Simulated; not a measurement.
# MnIr (P4/mmm): equation of state, part 2 of 2

### Step 4. Single point, PBEsol, collinear spin, ferromagnetic start, 13.26 Å³/atom (volume scaled by 0.98)

input.yaml

```yaml
crystal:
  lattice:
    - [2.7076014819, 0.0, 0.0]
    - [0.0, 2.7076014819, 0.0]
    - [0.0, 0.0, 3.6185495989]
  atoms:
    - { symbol: Ir, position: [0.0, 0.0, 0.0], spin: 0.6 }
    - { symbol: Mn, position: [0.5, 0.5, 0.5], spin: 4.0 }
hamiltonian:
  xc: pbesol
  pseudopotentials: { kind: paw }
magnetization:
  spin_polarized: true
kpoints:
  mp_grid: { grid: [10, 10, 7] }
scf:
  occupations: { method: fermi_dirac, width: 0.05 }
output:
  forces: true
  stress: true
  eigenvalues: true
```

Launch:

```
> dft run input.yaml --threads 2 --pin off --max-ram 5632MiB --backend cpu --events-out ev --progress --plain --runs-dir out
```

Run time: 9.2 s. Hardware: 2 threads of AMD EPYC 7R43 (Zen 3), shared host; peak memory 0.43 GiB.

The run converged. Its results:

```
Free energy            : -15668.0032 eV
Pressure               : -16.2 GPa
Band gap on the k mesh : none (metal or under the smearing width)
Net moment             : 1.47 μB per cell
Absolute moment        : 1.80 μB per cell
Site moments           : Ir -0.12; Mn +1.58 μB
```

Caveat: the PAW data sets come from PBE, with cores solved anew for the run's functional, which leaves a small shift of forces and pressure; the starting moments weren't kept.

### Step 5. Single point, PBEsol, collinear spin, ferromagnetic start, 13.53 Å³/atom

input.yaml: that of step 4 with these lines changed.

```diff
@@ -2,5 +2,5 @@
   lattice:
-    - [2.7076014819, 0.0, 0.0]
-    - [0.0, 2.7076014819, 0.0]
-    - [0.0, 0.0, 3.6185495989]
+    - [2.7258966415, 0.0, 0.0]
+    - [0.0, 2.7258966415, 0.0]
+    - [0.0, 0.0, 3.643]
   atoms:
@@ -21 +21,5 @@
   eigenvalues: true
+  write_density: true
+  write_potential: true
+  elf: true
+  volumetric_format: npy
```

Launch:

```
> dft run input.yaml --threads 2 --pin off --max-ram 5632MiB --backend cpu --events-out ev --progress --plain --runs-dir out
```

Run time: 7.8 s. Hardware: 2 threads of AMD EPYC 7R43 (Zen 3), shared host; peak memory 0.44 GiB.

Results (log left out):

```
Free energy            : -15667.9415 eV
Pressure               : -20.2 GPa
Band gap on the k mesh : none (metal or under the smearing width)
Net moment             : 1.56 μB per cell
Absolute moment        : 1.92 μB per cell
Site moments           : Ir -0.13; Mn +1.69 μB
```

Caveat: the PAW data sets come from PBE, with cores solved anew for the run's functional, which leaves a small shift of forces and pressure; the starting moments weren't kept.

### Step 6. Single point, PBEsol, collinear spin, ferromagnetic start, 13.81 Å³/atom (volume scaled by 1.02)

The moment here breaks from that of the other volumes: this run ended in another magnetic state.

input.yaml: that of step 5 with these lines changed.

```diff
@@ -2,5 +2,5 @@
   lattice:
-    - [2.7258966415, 0.0, 0.0]
-    - [0.0, 2.7258966415, 0.0]
-    - [0.0, 0.0, 3.643]
+    - [2.7439494632, 0.0, 0.0]
+    - [0.0, 2.7439494632, 0.0]
+    - [0.0, 0.0, 3.6671265309]
   atoms:
@@ -21,5 +21 @@
   eigenvalues: true
-  write_density: true
-  write_potential: true
-  elf: true
-  volumetric_format: npy
```

Potentials or basis: built-in PAW.

Launch:

```
> dft run input.yaml --threads 2 --pin off --max-ram 5632MiB --backend cpu --events-out ev --progress --plain --runs-dir out
```

Standard output:

```text
Warning: RAYON_NUM_THREADS=2 ignored (pool sized by the plan → 2); use --threads N
Engine: dft, x86_64-unknown-linux-gnu
Pseudopotentials: kind: paw
Pseudopotential: Ir, paw, valence charge 17, recommended cutoff 420 eV (normal), Ir.paw
Pseudopotential: Mn, paw, valence charge 15, recommended cutoff 420 eV (normal), Mn.paw
Functional definition: PBEsol
  exchange = pbesol_x
  correlation = pbesol_c
Crystal: 2 atoms, lattice volume = 27.611 Å³
Basis set: ecut = 420 eV, 537 PW (Γ), exchange–correlation on 40×40×50 points (8 copies of the dense FFT grid, shifted against one another)
Bands: 23, of which v1, the nominal top of the filled ones, is band 16 counted from 1 (15 counted from 0)
Symmetry: 16 space group operations
Space group: P4/mmm (ITA 123), of the structure as read, at distance tolerance 3.0e-5 Å
Magnetic group: BNS 123.339 (UNI 999), of the structure as read, at distance tolerance 3.0e-5 Å
k-points: 84 of 700
Non-local potential: Ir, projectors of the file, l = 0: 3, l = 1: 2, l = 2: 2, l = 3: 1
Non-local potential: Mn, projectors of the file, l = 0: 3, l = 1: 2, l = 2: 3, l = 3: 1
PAW form: soft (Blöchl's): semilocal exchange-correlation on the pseudo side does not see the compensation charge
PAW frozen core: Ir, regenerated for the run's functional, and the local potential with it (the file was generated under x = pbe(κ = 0.804, μ = 0.2195149727645171), c = pbe(β = 0.06672455060314922))
PAW frozen core: Mn, regenerated for the run's functional, and the local potential with it (the file was generated under x = pbe(κ = 0.804, μ = 0.2195149727645171), c = pbe(β = 0.06672455060314922))
PAW one-centre angular grid: Ir, 590 points (default); XC on 64 Gauss nodes
PAW one-centre angular grid: Mn, 590 points (default); XC on 64 Gauss nodes
Initial density: superposition of atomic densities (chi_scale 0.1, normalization cell)
Starting moments: Σ|m| = 4.6 μB on 2 of 2 sites
Initial wavefunctions: pseudopotential atomic-orbital guess
Functional: x = pbesol(κ = 0.804, μ = 0.12345679012345678), c = pbesol(β = 0.046)
[... 28 lines left out ...]
iter 1 solved again at ethr=3.13e-10 eV; its pass at ethr=3.13e-6 eV (dr2=6.24e-7 eV) is discarded
SCF iter   1: F=—  HF=-15667.866971 eV  |F-HF|=—  |Δ(HF+E_count)|=         —  Δρ=3.06e-6 (↑2.62e-6 ↓3.06e-6)  dr2=1.12e-8  dr2_m=7.78e-11  M=2.586 μB ∫|m|=2.959 μB  ethr=3.13e-10  ⟨swp⟩=1.8  Hψ=34008  notcnv=0
SCF iter   2: F=—  HF=-15668.159507 eV  |F-HF|=—  |Δ(HF+E_count)|=   2.93e-1  Δρ=6.98e-2 (↑6.98e-2 ↓5.17e-2)  dr2=4.77e0  dr2_m=2.79e-2  M=1.689 μB ∫|m|=2.088 μB  ethr=3.13e-6  ⟨swp⟩=1.2  Hψ=20308  notcnv=0
SCF iter   3: F=—  HF=-15667.873984 eV  |F-HF|=—  |Δ(HF+E_count)|=   2.86e-1  Δρ=8.22e-3 (↑8.22e-3 ↓7.06e-3)  dr2=9.86e-2  dr2_m=1.12e-4  M=1.646 μB ∫|m|=2.054 μB  ethr=3.13e-6  ⟨swp⟩=1.2  Hψ=13118  notcnv=0
SCF iter   4: F=—  HF=-15667.867110 eV  |F-HF|=—  |Δ(HF+E_count)|=   6.87e-3  Δρ=9.64e-4 (↑9.64e-4 ↓2.42e-4)  dr2=4.87e-4  dr2_m=3.61e-5  M=1.648 μB ∫|m|=2.042 μB  ethr=3.13e-6  ⟨swp⟩=1.0  Hψ=10270  notcnv=0
an SCF along what the orbitals of the run's state read of its open shells (or to have them read: on a GPU, or by another smearing), with the run's symmetry operations kept, reached no lower state that the run goes on to. This is no proof of a minimum
SCF converged after 13 iterations
Magnetization: 2.5858 μB (17.2929 up, 14.7071 down)
Absolute magnetization: 2.9641 μB (∫|ρ↑−ρ↓|, with the PAW one-centre terms)
Spin contamination: 0.1936 ħ² per cell (⟨S²⟩ above its minimum at these occupations)
Per-site moments (μB) at R_I (Å): [(-0.12046741230992443, 1.1011960482692384), (2.679293539154259, 1.1011960482692384)]
Free energy (F): -15667.866971 eV
Harris-Foulkes:  -15667.866971 eV  (|F-HF|=1.04e-8)
Internal energy: -15667.844614 eV  (E = F + TS)
E sigma→0 (E₀):  -15667.855792 eV
Entropy (-TS):   -0.022357 eV (-11.178 meV/atom)
Fermi energy:    20.583494 eV
--- Per-component energies (eV) ---
  E_band       = -314.526934
  E_kinetic    = 924.004589
  E_local      = -2871.964055  (includes V_loc(G=0)·N_el)
  E_nonlocal   = 319.462856
  E_hartree    = 1144.394610
  E_xc         = -378.609125
  E_vxc        = -443.781513  (∫ρ·V_xc dr)
  E_paw        = -10358.540360  (= ΣΔE_a)
  E_vpaw       = -531.034835  (= ΣTr[D̂ρ^β])
  E_aug_tail   = 0.000041  (compensation charges beyond the density's cutoff)
  E_ewald      = -4447.028104
  E_core_change = 0.434935  (= ΣΔE_core)
  E_smearing   = -0.022357  (= −TS)
  E_closure    = 0.000000  (closes the sum)
  Σ components = -15667.866971   (vs F -15667.866971, Δ=0.00e0)
--- Forces (eV/Å), atoms counted from 1 ---
  atom   1  Ir    -0.00000000     0.00000000     0.00000000
  atom   2  Mn     0.00000000    -0.00000000    -0.00000000
  max |Σ_I F_I| component: 1.29e-28 eV/Å
--- Stress (GPa, compression-positive) ---
      -13.145734      -0.000000       0.000000
       -0.000000     -13.145734      -0.000000
        0.000000      -0.000000     -16.835712
  P = ⅓ Tr σ = -14.3757 GPa (-143.757 kbar)
--- Band table (eV; the first three rows and the last of 168) ---
  k-point 0 ↑: bands = ["-71.6665", "-59.7938", "-28.8472", "-28.6040", "-28.6040", "-28.2991", "-28.2768", "-28.2768", "11.1061", "14.5048", "14.8104", "17.8835", "17.8835", "18.2991", "19.3512", "19.7500", "21.3374", "21.5537", "21.5537", "23.4396", "31.9172", "32.1167", "32.1167"]
  k-point 1 ↑: bands = ["-71.6664", "-59.7938", "-28.8262", "-28.5963", "-28.5963", "-28.3245", "-28.2846", "-28.2846", "11.3768", "14.6297", "14.9111", "17.9982", "17.9982", "18.1375", "19.4058", "19.6024", "21.2424", "21.2424", "21.2682", "22.3720", "32.7254", "32.7254", "33.2147"]
  k-point 2 ↑: bands = ["-71.6663", "-59.7939", "-28.7690", "-28.5774", "-28.5774", "-28.3916", "-28.3039", "-28.3039", "12.1131", "14.9129", "15.1788", "17.7359", "18.3404", "18.3404", "19.2182", "19.5457", "20.4142", "20.5044", "20.5044", "21.0958", "34.3155", "34.3155", "35.4726"]
  k-point 83 ↓: bands = ["-71.6766", "-56.8442", "-28.7288", "-28.7288", "-28.4524", "-25.8229", "-25.8186", "-25.8186", "14.9572", "16.2533", "16.2533", "18.2859", "19.4453", "19.4453", "20.2566", "22.1150", "22.4428", "23.2341", "28.3182", "28.3182", "29.6101", "30.1305", "30.7401"]
```

Wall time 37 s (2 threads of AMD EPYC 7R43 (Zen 3), shared host); peak memory 0.64 GiB.

Results:

```yaml
Free_energy: -15667.8670 eV
Pressure: -14.4 GPa
Band_gap_on_the_k_mesh: none (metal or under the smearing width)
Net_moment: 2.59 μB per cell
Absolute_moment: 2.96 μB per cell
Site_moments: Ir -0.12; Mn +2.68 μB
```

Caveat: the PAW data sets come from PBE, with cores solved anew for the run's functional, which leaves a small shift of forces and pressure; the starting moments weren't kept.

### Step 7. Single point, PBEsol, collinear spin, ferromagnetic start, 14.08 Å³/atom (volume scaled by 1.04)

The moment here breaks from that of the other volumes: this run ended in another magnetic state.

input.yaml: that of step 6 with these lines changed.

```diff
@@ -2,5 +2,5 @@
   lattice:
-    - [2.7439494632, 0.0, 0.0]
-    - [0.0, 2.7439494632, 0.0]
-    - [0.0, 0.0, 3.6671265309]
+    - [2.7617678162, 0.0, 0.0]
+    - [0.0, 2.7617678162, 0.0]
+    - [0.0, 0.0, 3.6909397081]
   atoms:
```

Launch:

```
> dft run input.yaml --threads 2 --pin off --max-ram 5632MiB --backend cpu --events-out ev --progress --plain --runs-dir out
```

It took 27 s on 2 threads of AMD EPYC 7R43 (Zen 3), shared host; peak memory 0.63 GiB.

The run converged. Its results:

```yaml
Free_energy: -15667.8157 eV
Pressure: -16.3 GPa
Band_gap_on_the_k_mesh: none (metal or under the smearing width)
Net_moment: 2.79 μB per cell
Absolute_moment: 3.17 μB per cell
Site_moments: Ir -0.12; Mn +2.87 μB
```

Caveat: the PAW data sets come from PBE, with cores solved anew for the run's functional, which leaves a small shift of forces and pressure; the starting moments weren't kept.

### Step 8. Single point, PBEsol, collinear spin, ferromagnetic start, 14.35 Å³/atom (volume scaled by 1.06)

The moment here breaks from that of the other volumes: this run ended in another magnetic state.

input.yaml: that of step 7 with these lines changed.

```diff
@@ -2,5 +2,5 @@
   lattice:
-    - [2.7617678162, 0.0, 0.0]
-    - [0.0, 2.7617678162, 0.0]
-    - [0.0, 0.0, 3.6909397081]
+    - [2.7793591683, 0.0, 0.0]
+    - [0.0, 2.7793591683, 0.0]
+    - [0.0, 0.0, 3.7144495121]
   atoms:
```

Launch:

```
> dft run input.yaml --threads 2 --pin off --max-ram 5632MiB --backend cpu --events-out ev --progress --plain --runs-dir out
```

It took 26 s on 2 threads of AMD EPYC 7R43 (Zen 3), shared host; peak memory 0.62 GiB.

Results (log left out):

* Free energy: -15667.7564 eV
* Pressure: -18.8 GPa
* Band gap on the k mesh: none (metal or under the smearing width)
* Net moment: 2.90 μB per cell
* Absolute moment: 3.29 μB per cell
* Site moments: Ir -0.12; Mn +2.98 μB

Caveat: the PAW data sets come from PBE, with cores solved anew for the run's functional, which leaves a small shift of forces and pressure; the starting moments weren't kept.

### Step 9. Equation of state, PBEsol, collinear spin, ferromagnetic start

Potentials or basis: built-in PAW.

No new run: the results of the series are fitted here.

What came out:

```
Equilibrium volume                        : 12.61 Å³/atom (rough: see the caveat)
Bulk modulus at fixed shape and positions : 535 GPa (rough)
```

Energy against volume, from the lowest point:
```csv
volume (Å³/atom),energy (meV/atom)
12.723,0.00
12.993,15.95
13.264,39.60
13.535,70.44
13.805,107.71
14.076,133.37
14.347,163.00
```

Caveat: the fit is doubtful: noisy points or a state that changes with volume; the minimum lies near or beyond the end of the volumes run; the cell was scaled at fixed shape and fractional positions, which overstates the stiffness of a crystal with free parameters, most of all of layers and chains.
